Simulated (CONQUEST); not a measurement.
SnS:

```
Sn S
1.0
     3.98700    0.00000    0.00000
     0.00000    4.33400    0.00000
     0.00000    0.00000   11.20000
Sn S
4 4
Direct
  0.75044 0.87357 0.87733
  0.25581 0.37851 0.61899
  0.74607 0.62687 0.38143
  0.25227 0.11504 0.11992
  0.74190 0.52677 0.15252
  0.24503 0.01606 0.34550
  0.73995 0.96751 0.64773
  0.26062 0.48079 0.85623
```

The cell isn't the ideal one: atoms moved at random, drawn with an rms of 0.05 Å.

Base run:

```yaml
Program: CONQUEST 1.3
Functional: PBE
Potentials_or_basis: PseudoDojo NC PBE, DZP, multi-site functions of range 3 bohr, grid cutoff 120 Ha
k_mesh: 7 × 6 × 3
Occupations: fermi-dirac, width 0.05 eV
Spin: no spin polarisation
```

Its results: band gap on the k mesh 2.22 eV, indirect (least direct gap 2.32 eV); pressure 0.4 GPa; largest force 0.867 eV/Å.

The run is repeated on the same cell with these changes: potentials or basis from PseudoDojo NC PBE, DZP, multi-site functions of range 3 bohr, grid cutoff 120 Ha to PseudoDojo NC PBE, DZP, multi-site functions of range 6.5 bohr, grid cutoff 120 Ha. What comes out?

Band gap on the k mesh 1.25 eV, indirect (least direct gap 1.36 eV); pressure 5.7 GPa; largest force 1.036 eV/Å.

Caveats: multi-site functions contract the basis, which raises the energy a little and makes forces and stress less exact; spin-orbit coupling is left out, which moves the levels of the heavy elements; an odd mesh through Γ misses points on the zone boundary, where band edges often lie; the basis of atomic orbitals isn't converged, which shifts pressures, moduli and gaps.

Cost: of two timed runs behind this (PBE single point), the shorter took 59 s of wall time and the longer 74 s, on one thread of Intel Xeon 6975P-C (Granite Rapids). Launch command: `Conquest`. The hosts were shared with other jobs.
